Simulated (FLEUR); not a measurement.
# Al2Pd (Fm-3m) in FLEUR: further runs, part 2 of 2

FLEUR MaX-R8.1 (later development tree). Earlier steps stand in the parts before.

### 3 Equation of state, LDA, 16.08 Å³/atom (volume scaled by 0.94)

Changes to inp.xml since step 2:

```diff
@@ -6,3 +6,3 @@
    <calculationSetup>
-      <cutoffs Kmax="5.1" Gmax="15.8" GmaxXC="15.8" numbands="0"/>
+      <cutoffs Kmax="5.27" Gmax="16.3" GmaxXC="16.3" numbands="0"/>
       <scfLoop itmax="60" minDistance="0.00001" maxIterBroyd="15" imix="Anderson" alpha="0.05" precondParam="0.0" spinf="2.0" sdNocoIR="T"/>
@@ -24,3 +24,3 @@
       <xi:include xmlns:xi="http://www.w3.org/2001/XInclude" href="sym.xml"> </xi:include>
-      <bulkLattice scale="1.0">
+      <bulkLattice scale="0.9795861087">
          <bravaisMatrix>
@@ -34,3 +34,3 @@
       <species name="Palladium (Pd)" element="Pd" atomicNumber="46">
-         <mtSphere radius="2.55" gridPoints="843" logIncrement="0.015"/>
+         <mtSphere radius="2.48" gridPoints="843" logIncrement="0.015"/>
          <atomicCutoffs lmax="10" lnonsphr="10"/>
@@ -51,3 +51,3 @@
       <species name="Aluminum (Al)" element="Al" atomicNumber="13">
-         <mtSphere radius="1.92" gridPoints="635" logIncrement="0.018"/>
+         <mtSphere radius="1.86" gridPoints="635" logIncrement="0.018"/>
          <atomicCutoffs lmax="8" lnonsphr="8"/>
```

Potentials or basis: all-electron, FLAPW.

Command:

```console
$ inpgen -f crystal.txt -profile fastHighL
$ # inp.xml edited to the form shown
$ fleur_MPI
```

The log of the run:

```text
Welcome to FLEUR        (www.flapw.de)
      MaX-Release 8.1          (www.max-centre.eu)

 ========== k-point set info ==========
 Selected k-point list: default-1
 k-point list type: mesh
 8 x 8 x 8
 Number of k points: 29

 ------------Calculation Setup---------------------------
 Number of MPI-tasks      :            1
 Number of PE/node        :            1
 Number of OMP-threads    :            1
 Most efficient MPI parallelization for:
           1          29
 Additional eigenvalue parallelization possible
 Number of basis functions:          926
 Approximate size of matrices (H+S) per k-point:         0.013 GB
 --------------------------------------------------------
 Iteration:     1   Distance:      11.66127048 me/bohr^3
 Iteration:     2   Distance:       9.66598237 me/bohr^3
 Iteration:     3   Distance:       4.35558334 me/bohr^3
 Iteration:     4   Distance:       2.52495476 me/bohr^3
 Iteration:     5   Distance:       1.06503543 me/bohr^3
 Iteration:     6   Distance:       0.23677908 me/bohr^3
 Iteration:     7   Distance:       0.28697806 me/bohr^3
 Iteration:     8   Distance:       0.02511559 me/bohr^3
 Iteration:     9   Distance:       0.01509180 me/bohr^3
 Iteration:    10   Distance:       0.00607807 me/bohr^3
 Iteration:    11   Distance:       0.00030220 me/bohr^3
 Iteration:    12   Distance:       0.00083894 me/bohr^3
 Iteration:    13   Distance:       0.00004514 me/bohr^3
 Iteration:    14   Distance:       0.00004981 me/bohr^3
 Iteration:    15   Distance:       0.00000210 me/bohr^3

 ********************************************************************
 Run finished successfully
 Stop message:
   all done
 ********************************************************************
```

out.xml (last iteration):

```text
<iteration numberForCurrentRun="   15" overallNumber="   15">
         <energyParameters units="Htr">
            <atomicEP atomType="1" spin="1" branch="5s" branchLowest="-2.79" branchHighest="1.66" value="0.1452912110"/>
            <atomicEP atomType="1" spin="1" branch="5p" branchLowest="-1.52" branchHighest="2.33" value="0.2794079110"/>
            <atomicEP atomType="1" spin="1" branch="4d" branchLowest="-11.64" branchHighest="0.38" value="0.1867575866"/>
            <atomicEP atomType="1" spin="1" branch="4f" branchLowest="-9.99" branchHighest="2.29" value="0.5756938638"/>
[... 117 lines left out ...]
            </atomTypeDependentContributions>
            <tkbTimesEntropy value="0.0004246636"/>
            <freeEnergy value="-5526.2782732660"/>
            <extrapolationTo0K value="-5526.2780609342"/>
         </totalEnergy>
         <densityConvergence units="me/bohr^3">
            <chargeDensity spin="1" distance="0.0000021048"/>
         </densityConvergence>
      </iteration>
```

Run time: 1.9 min. Hardware: 1 thread of Arm Neoverse V2, shared host; peak memory 0.09 GiB.

Results:

* Free energy: -150377.6926 eV
* Band gap on the k mesh: none (metal or under the smearing width)
* Valence electrons inside the program's atomic spheres: Pd 17.20; Al 8.70 (radii Pd 2.48, Al 1.86 bohr)

### 4 Equation of state, LDA, 16.42 Å³/atom (volume scaled by 0.96)

Changes to inp.xml since step 3:

```diff
@@ -24,3 +24,3 @@
       <xi:include xmlns:xi="http://www.w3.org/2001/XInclude" href="sym.xml"> </xi:include>
-      <bulkLattice scale="0.9795861087">
+      <bulkLattice scale="0.9864848297">
          <bravaisMatrix>
```

Command:

```console
$ inpgen -f crystal.txt -profile fastHighL
$ # inp.xml edited to the form shown
$ fleur_MPI
```

Wall time 2 min (1 thread of Arm Neoverse V2, shared host); peak memory 0.09 GiB.

The run converged. Its results:

| Quantity | Value |
| --- | --- |
| Free energy | -150377.7094 eV |
| Band gap on the k mesh | none (metal or under the smearing width) |
| Valence electrons inside the program's atomic spheres | Pd 17.16; Al 8.69 (radii Pd 2.48, Al 1.86 bohr) |

### 5 Equation of state, LDA, 17.11 Å³/atom

Changes to inp.xml since step 4:

```diff
@@ -24,3 +24,3 @@
       <xi:include xmlns:xi="http://www.w3.org/2001/XInclude" href="sym.xml"> </xi:include>
-      <bulkLattice scale="0.9864848297">
+      <bulkLattice scale="1.0000000000">
          <bravaisMatrix>
```

Command:

```console
$ inpgen -f crystal.txt -profile fastHighL
$ # inp.xml edited to the form shown
$ fleur_MPI
```

It took 2.1 min on 1 thread of Arm Neoverse V2, shared host; peak memory 0.1 GiB.

Results (log left out):

```
Free energy                                           : -150377.6922 eV
Band gap on the k mesh                                : none (metal or under the smearing width)
Valence electrons inside the program's atomic spheres : Pd 17.10; Al 8.67 (radii Pd 2.48, Al 1.86 bohr)
```

### 6 Equation of state, LDA, 17.79 Å³/atom (volume scaled by 1.04)

Changes to inp.xml since step 5:

```diff
@@ -24,3 +24,3 @@
       <xi:include xmlns:xi="http://www.w3.org/2001/XInclude" href="sym.xml"> </xi:include>
-      <bulkLattice scale="1.0000000000">
+      <bulkLattice scale="1.0131594038">
          <bravaisMatrix>
```

Potentials or basis: all-electron, FLAPW.

Command:

```console
$ inpgen -f crystal.txt -profile fastHighL
$ # inp.xml edited to the form shown
$ fleur_MPI
```

Run time: 2.3 min. Hardware: 1 thread of Arm Neoverse V2, shared host; peak memory 0.1 GiB.

The run converged. Its results:

- Free energy: -150377.6187 eV
- Band gap on the k mesh: none (metal or under the smearing width)
- Valence electrons inside the program's atomic spheres: Pd 17.04; Al 8.65 (radii Pd 2.48, Al 1.86 bohr)

### 7 Equation of state, LDA, 18.13 Å³/atom (volume scaled by 1.06)

Changes to inp.xml since step 6:

```diff
@@ -24,3 +24,3 @@
       <xi:include xmlns:xi="http://www.w3.org/2001/XInclude" href="sym.xml"> </xi:include>
-      <bulkLattice scale="1.0131594038">
+      <bulkLattice scale="1.0196128224">
          <bravaisMatrix>
```

Command:

```console
$ inpgen -f crystal.txt -profile fastHighL
$ # inp.xml edited to the form shown
$ fleur_MPI
```

It took 2.4 min on 1 thread of Arm Neoverse V2, shared host; peak memory 0.1 GiB.

Results (log left out):

```yaml
Free_energy: -150377.5646 eV
Band_gap_on_the_k_mesh: none (metal or under the smearing width)
Valence_electrons_inside_the_program's_atomic_spheres: Pd 17.02; Al 8.65 (radii Pd 2.48, Al 1.86 bohr)
```

### 8 Equation of state, LDA

No new run: the results of the series are fitted here.

Results:

| Item | Value |
| --- | --- |
| Equilibrium volume | 16.58 Å³/atom |
| Bulk modulus | 126 GPa |
| Pressure derivative of the bulk modulus | 4.5 (rough: it moves with the points fitted) |

Energy against volume, from the lowest point:
| volume (Å³/atom) | energy (meV/atom) |
| --- | --- |
| 16.080 | 5.61 |
| 16.423 | 0.00 |
| 17.107 | 5.74 |
| 17.791 | 30.23 |
| 18.133 | 48.27 |
